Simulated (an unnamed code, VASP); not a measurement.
## BaO: VASP beside the unnamed code

```
Ba O
1.0
     0.00000    2.73154    2.73154
     2.73154    0.00000    2.73154
     2.73154    2.73154    0.00000
Ba O
1 1
Direct
  0.00000 0.00000 0.00000
  0.50000 0.50000 0.50000
```

Change from the starting cell: volume scaled by 0.98.

Alike in both runs: task single point; functional PBEsol; k mesh 8 × 8 × 8; occupations fermi-dirac, width 0.05 eV; no spin polarisation.

|  | VASP | unnamed code |
| --- | --- | --- |
| version | VASP 6.6.1 | unnamed code |
| potentials or method | VASP PAW PBE potentials, release 64 (Ba_sv, O) | unnamed-code PAW |
| plane-wave cutoff (eV) | 520 | 420 |
| valence electrons in the cell | 16 | 16 |

|  | VASP | unnamed code | unnamed code less VASP |
| --- | --- | --- | --- |
| gap on the k mesh at the Fermi level (eV) | 1.71 | 1.78 | +0.073 |
| least direct gap on the mesh (eV) | 1.71 | 1.78 | +0.073 |
| pressure (GPa) | 3.2 | 1.2 | -2.04 |

With one functional, cell and mesh, what is left measures potentials, basis and numerics.

Caveats: spin-orbit coupling is left out, which moves the levels of the heavy elements; the PAW data sets were made with another functional, which shifts forces and pressure a little (VASP); the pressure holds a Pulay correction of +0.3 GPa for the finite cutoff (unnamed code); the PAW data sets come from PBE, with cores solved anew for the run's functional, which leaves a small shift of forces and pressure (unnamed code). A k mesh can miss the band edges.

Time and hardware:

- unnamed code: 0.8 s of wall time on 2 threads of an AMD EPYC 7R43 (Zen 3), started by `dft run input.yaml --threads 2 --pin off --max-ram 5632MiB --backend cpu --events-out ev --progress --plain --runs-dir out`.

Each time is that of a single run on a shared host, so it is rough. A run may also have computed things that aren't shown. The unnamed code was a development build. These times show the scale of the cost.
